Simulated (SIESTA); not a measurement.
# B2W under changes of volume

One of the cells (8.030 Å³/atom); the others are scaled copies at fixed shape and fractional positions:

```
W B
1.0
     3.02000    0.00000    0.00000
    -1.51000    2.61540    0.00000
     0.00000    0.00000    3.05000
W B
1 2
Direct
  0.00000 0.00000 0.00000
  0.66667 0.33333 0.50000
  0.33333 0.66667 0.50000
```

* Program: SIESTA 5.4.2
* Functional: LDA
* Potentials or basis: PseudoDojo 0.4 standard (LDA files)
* Basis: DZP (energy shift 0.003 Ry; two zetas on semicore shells)
* Grid cutoff: 800 Ry
* Energy shift: 0.003 Ry
* k mesh: 10 × 10 × 9
* Occupations: fermi-dirac, width 0.05 eV
* Spin: no spin polarisation

| volume (Å³/atom) | energy over the lowest point (meV/atom) | pressure (GPa) |
| --- | --- | --- |
| 7.548 | 171.80 | 59.5 |
| 7.709 | 118.18 | 47.7 |
| 7.870 | 75.86 | 37.0 |
| 8.030 | 43.75 | 27.3 |
| 8.191 | 20.96 | 18.4 |
| 8.351 | ? | ? |
| 8.512 | 0.00 | 3.1 |

What does the run at 8.351 Å³/atom give?

Energy over the lowest point 6.66 meV/atom; pressure 10.4 GPa.

Worked out: A Birch-Murnaghan fit of order 3 (a polynomial in V^(-2/3)) to the other rows has its minimum at 8.58 Å³/atom, just outside them, with B0 = V·E''(V) = 363 GPa and B' = 3.8 at fixed shape and positions, which overstates the stiffness. It gives 6.63 meV/atom at 8.351 Å³/atom, against the run's 6.66, and -dE/dV = 10.4 GPa, against 10.4.

Energies are extrapolated to zero smearing.

Caveats: short orbitals over semicore shells can move pressures by several GPa; the basis of atomic orbitals isn't converged, which shifts pressures, moduli and gaps.

Run times: 6 of the runs behind this (LDA single point; inputs of 3 atoms) took 2.9 to 3.3 min of wall time each (median 3.1 min), on one thread of Arm Neoverse V1. Launch command of the longest: `siesta B2W.fdf > B2W.out 2>&1`. The hosts were shared with other jobs.
